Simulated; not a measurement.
# MnAu2 (I4/mmm) under compression and expansion

The reference geometry is a structure as deposited in COD (the entry's cell lengths or inner coordinates differ somewhat from later room-temperature determinations); nothing is relaxed.

Common settings: PBE, 14×14×14 k mesh, Fermi–Dirac smearing of 0.05 eV. PAW means the program on its default frozen-core files; LAPW is all-electron LAPW. Site moments are integrated in spheres about the atoms, whose radii differ between the methods.

The reference run was typed so:

```yaml
crystal:
  lattice:
    - [-1.6815, 1.6815, 4.296]
    - [1.6815, -1.6815, 4.296]
    - [1.6815, 1.6815, -4.296]
  atoms:
    - { symbol: Mn, position: [0.0, 0.0, 0.0], spin: 4.0 }
    - { symbol: Au, position: [0.35, 0.35, 0.0] }
    - { symbol: Au, position: [0.65, 0.65, 0.0] }
magnetization:
  spin_polarized: true
kpoints:
  mp_grid: { grid: [14, 14, 14] }
scf:
  occupations: { method: fermi_dirac, width: 0.05 }
  lower_state_search: "off"
hamiltonian:
  xc: pbe
  pseudopotentials: { kind: paw }
output:
  forces: true
  stress: true
  eigenvalues: true
  populations: true
  write_density: true
  write_potential: true
  elf: true
  volumetric_format: npy
```

Command: `dft run input.yaml --threads 2 --pin off --max-ram 6144MiB --backend cpu --events-out ev --progress --plain --runs-dir out`

The input for «volume scaled by 0.8» by LAPW differs from it in these lines, output keys apart:

```diff
-    - [-1.6815, 1.6815, 4.296]
-    - [1.6815, -1.6815, 4.296]
-    - [1.6815, 1.6815, -4.296]
+    - [-1.5609663247, 1.5609663247, 3.9880531258]
+    - [1.5609663247, -1.5609663247, 3.9880531258]
+    - [1.5609663247, 1.5609663247, -3.9880531258]
-  pseudopotentials: { kind: paw }
+  pseudopotentials: { kind: all_electron, lapw: { basis_error: 0.001 } }
```

The cell shown is scaled evenly to other volumes, and every spin-polarised run starts from the same moments.

| V/V₀ | Å³/atom | M PAW (μB/cell) | M LAPW (μB/cell) | largest site moment, PAW (μB) | P PAW (GPa) | P LAPW (GPa) | F − F(unpolarised), PAW (meV/atom) |
| --- | --- | --- | --- | --- | --- | --- | --- |
| 0.66 | 10.69 | 3.12 | – | 2.71 | ? | – | -109 |
| 0.74 | 11.98 | 3.46 | – | 3.09 | 116.0 | – | ? |
| 0.8 | 12.96 | 3.62 | 3.62 | 3.30 | 74.6 | 74.5 | -347 |
| 0.86 | 13.93 | 3.75 | – | 3.48 | 46.1 | – | -435 |
| 0.92 | 14.90 | 3.88 | 3.88 | 3.64 | 26.4 | 26.4 | -515 |
| 0.96 | 15.55 | 3.95 | – | 3.72 | 16.7 | – | ? |
| 1 | 16.20 | 4.01 | 4.01 | 3.81 | 9.1 | 9.1 | -610 |
| 1.04 | 16.84 | 4.07 | – | 3.88 | 3.1 | – | -654 |
| 1.1 | 17.82 | 4.16 | 4.16 | 3.99 | -3.5 | -3.5 | -713 |
| 1.25 | 20.24 | 4.33 | – | 4.20 | -12.2 | – | -841 |

Give the missing entry: row "0.74", column "F − F(unpolarised), PAW (meV/atom)".

-250.

Fill in "F − F(unpolarised), PAW (meV/atom)" for the row "0.96".

-564.

Fill in "P PAW (GPa)" for the row "0.66".

203.3.

The moments survive down to the smallest volume, V/V₀ = 0.66 at 203 GPa, where the largest is 2.71 μB.

Fit a third-order Birch–Murnaghan equation to the PAW pressures of the magnetic runs between 0.85 and 1.11 V₀. What are the zero-pressure volume and bulk modulus, and what do the unpolarised runs give?

V = 17.26 Å³/atom (1.066 V₀), B = 120 GPa, B′ = 5.4, with a worst miss of 0.06 GPa. The unpolarised pressures, 32.2, 13.8, 4.9, -1.9, -7.2, -12.9 GPa at V/V₀ = 0.86, 0.92, 0.96, 1, 1.04, 1.1, give 16.00 Å³/atom and 160 GPa, so the moments change the volume by +7.9 %. Cell shape and inner coordinates are held, so these aren't the relaxed crystal's values unless symmetry fixes them.

Under strong compression frozen cores are worth checking against an all-electron run. The runs typed with the search for lower states off end where their start leads. Spin–orbit coupling is left out although heavy atoms are present. These are results for the start and cell typed. The real compound can order otherwise, in a larger cell, or not at all, since semilocal functionals at zero temperature often overstate magnetism.

Run times: 24 timed runs behind this (inputs of 3 atoms) took 3.1 s to 3 min of wall time each (median 16 s), on 2 threads of Intel Xeon Platinum 8559C (Emerald Rapids). The hosts were shared, and the program was a development build.
